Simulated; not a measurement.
Crystal: Al2O3.

```
Al O
1.0
     2.39880    1.38495    4.46271
    -2.39880    1.38495    4.46271
     0.00000   -2.76990    4.46271
Al O
4 6
Direct
  0.69320 0.69320 0.69320
  0.30680 0.30680 0.30680
  0.50000 0.50000 0.50000
  0.00000 0.00000 0.00000
  0.10797 0.39604 0.72036
  0.27964 0.89203 0.60396
  0.60396 0.27964 0.89203
  0.39604 0.72036 0.10797
  0.72036 0.10797 0.39604
  0.89203 0.60396 0.27964
```

Measurements of this composition are mostly on another form, of space group No. 167.

- Program: an electronic-structure code
- Task: relaxation of cell and atoms
- Functional: PBE
- Potentials or basis: PseudoDojo standard (PBE files)
- Cutoff: 1143 eV
- Density cutoff: 4572 eV
- k mesh: 7 × 7 × 7
- Occupations: fermi-dirac, width 0.05 eV
- Spin: no spin polarisation

At the start: volume 8.90 Å³/atom.

Q: How do energy, volume and symmetry change on relaxing?

A: It ends after 7 steps and the volume is 9.17 Å³/atom (+3.1 %); space group R-3 (No. 148, to 0.05 Å).

Step by step:
```csv
step,energy change (eV),largest force (eV/Å),volume (Å³)
1,0.0000,0.1942,88.96
2,-0.0368,0.1096,90.09
3,-0.0556,0.0172,91.65
4,-0.0557,0.0079,91.71
5,-0.0567,0.0080,91.71
6,-0.0567,0.0021,91.73
7,-0.0567,0.0021,91.73
```

Final structure:
```
CELL_PARAMETERS angstrom
2.42113 1.39784 4.51733
-2.42113 1.39784 4.51733
0.00000 -2.79568 4.51733
ATOMIC_POSITIONS crystal
Al 0.69298 0.69298 0.69298
Al 0.30702 0.30702 0.30702
Al 0.50000 0.50000 0.50000
Al 0.00000 0.00000 0.00000
O 0.10777 0.39615 0.72016
O 0.27984 0.89223 0.60385
O 0.60385 0.27984 0.89223
O 0.39615 0.72016 0.10777
O 0.72016 0.10777 0.39615
O 0.89223 0.60385 0.27984
```

Caveat: the plane-wave basis is chosen anew once the cell has moved, so the energies of steps on either side of that aren't comparable.

Time and hardware: the PBE cell relaxation behind this (10 atoms in its input) needed 78 s (wall time) on 4 threads of Arm Neoverse V2, with a peak memory of 1 GiB. Command: `dft run input.yaml --threads 4 --pin off --max-ram 11264MiB --backend cpu --events-out ev --progress --plain --runs-dir out`. The host was shared, so the time is rough. The program was a development build.
